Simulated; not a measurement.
LaHg₂, one cell by several methods

```xyz
3
Lattice="4.9580 0.0000 0.0000 -2.4790 4.2938 0.0000 0.0000 0.0000 3.6400" Properties=species:S:1:pos:R:3 pbc="T T T"
La    0.0000    0.0000    0.0000
Hg    0.0000    2.8625    1.8200
Hg    2.4790    1.4313    1.8200
```

Atom numbers follow the list: La1, Hg2, Hg3.

Conventional cell: a = 4.958 Å, b = 4.958 Å, c = 3.640 Å, α = 90.00°, β = 90.00°, γ = 120.00°. La (atom 1) is surrounded by 12 Hg at 3.39 Å and 2 La at 3.64 Å. Around Hg (atom 2) lie 3 Hg at 2.86 Å.

The cell is COD entry 1523851, as deposited and not checked against the literature; nothing was relaxed.

Spin–orbit coupling is left out, though it moves levels of the heavy atoms by tenths of an eV or more.

Methods: DFT, PBE, PAW with the program's default frozen-core files, scalar-relativistic; DFT, PBE, all-electron PAW with datasets made for the crystal, scalar-relativistic; DFT, PBE, all-electron LAPW, scalar-relativistic.

For PAW: a Γ-centred 8×8×9 k mesh, Fermi–Dirac smearing of 0.08 eV, cutoff 420 eV, no spin polarisation. The crystal-made all-electron datasets (AE datasets) take a cutoff of 260 eV at this cell. LAPW targets a basis error of 1 meV/atom. The runs share mesh, smearing and spin set-up. Plane-wave (PAW) pressures include the program's estimate of the Pulay term.

Stress and pressure are positive in compression.

Spin–orbit coupling is left out, which moves gradients at and beside heavy atoms by some per cent and at worst by a factor of two.

In a metal, gradients converge slowly with the k mesh: the values move by tens of per cent from one mesh to another, at times in sign, so only the comparison on one mesh counts.

Levels count from the Fermi level.

```json
{"quantity": "pressure (GPa)", "PAW": "3.47", "AE datasets": "3.48", "LAPW": "3.48"}
{"quantity": "stress xx (GPa)", "PAW": "4.45", "AE datasets": "4.46", "LAPW": "4.46"}
{"quantity": "stress zz (GPa)", "PAW": "1.51", "AE datasets": "1.53", "LAPW": "1.53"}
{"quantity": "highest filled level at L (eV)", "PAW": "-0.233", "AE datasets": "-0.232", "LAPW": "-0.233"}
{"quantity": "lowest empty level at L (eV)", "PAW": "1.475", "AE datasets": "1.489", "LAPW": "1.489"}
{"quantity": "highest filled level at H (eV)", "PAW": "-0.601", "AE datasets": "-0.602", "LAPW": "-0.602"}
{"quantity": "lowest empty level at H (eV)", "PAW": "0.367", "AE datasets": "0.368", "LAPW": "0.368"}
{"quantity": "field gradient Vzz at La1 (10²¹ V/m²)", "PAW": "6.99", "AE datasets": "6.97", "LAPW": "–"}
{"quantity": "field gradient Vzz at Hg2 (10²¹ V/m²)", "PAW": "28.30", "AE datasets": "28.02", "LAPW": "–"}
```

PAW's pressure differs from the LAPW value by about 0.01 GPa or less.

Run times: 3 timed runs behind this (inputs of 3 atoms) took 15 to 50 s of wall time each, on one thread (processor not recorded). Launch command: `dft run input.yaml --threads 1 --pin off --max-ram 3072MiB --backend cpu --events-out ev --progress --plain --runs-dir out`. The program was a development build.
